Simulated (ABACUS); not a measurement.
Here is an ABACUS 3.10.1 calculation.

INPUT

```
INPUT_PARAMETERS
suffix              CaTl
calculation         scf
basis_type          pw
pseudo_dir          ./
symmetry            1
dft_functional      pbe
ecutwfc             68
pseudo_rcut         10
nspin               1
nbands              16
ks_solver           dav
smearing_method     fd
smearing_sigma      0.00367493
scf_thr             1e-08
scf_nmax            100
mixing_type         broyden
mixing_beta         0.7
cal_force           1
cal_stress          1
kpar                4
```

File STRU:

```
ATOMIC_SPECIES
Tl 204.3800 Tl.upf
Ca 40.0780 Ca.upf

LATTICE_CONSTANT
1.8897261246

LATTICE_VECTORS
3.8470000000 0.0000000000 0.0000000000
0.0000000000 3.8470000000 0.0000000000
0.0000000000 0.0000000000 3.8470000000

ATOMIC_POSITIONS
Direct

Tl
0.0
1
0.4925510000 0.4969500000 0.5086290000 1 1 1

Ca
0.0
1
-0.0123270000 -0.0035720000 0.0147800000 1 1 1
```

Contents of KPT:

```
K_POINTS
0
Gamma
7 7 7 0 0 0
```

Potentials or basis: PseudoDojo NC SR 0.4.1 PBE standard, plane waves.

Launch:

```bash
$ OMP_NUM_THREADS=1 mpirun -np 4 abacus > log
```

Q: What does it give for the largest force?

A: 0.068 eV/Å.

Q: Estimate the band gap on the k mesh.

A: None (metal or under the smearing width).

Q: Estimate the pressure.

A: 1.1 GPa.

Forces in eV/Å, atoms in the order of the input:
```
Tl  -0.042 -0.005  0.053
Ca   0.042  0.005 -0.053
```

The run has no spin-orbit coupling, so splittings on Tl are missing.

Timing: the PBE single point behind this (2 atoms in its input) took 34 s of wall time on 4 MPI ranks of Intel Xeon Platinum 8488C (Sapphire Rapids). The host was shared, so the time is rough.
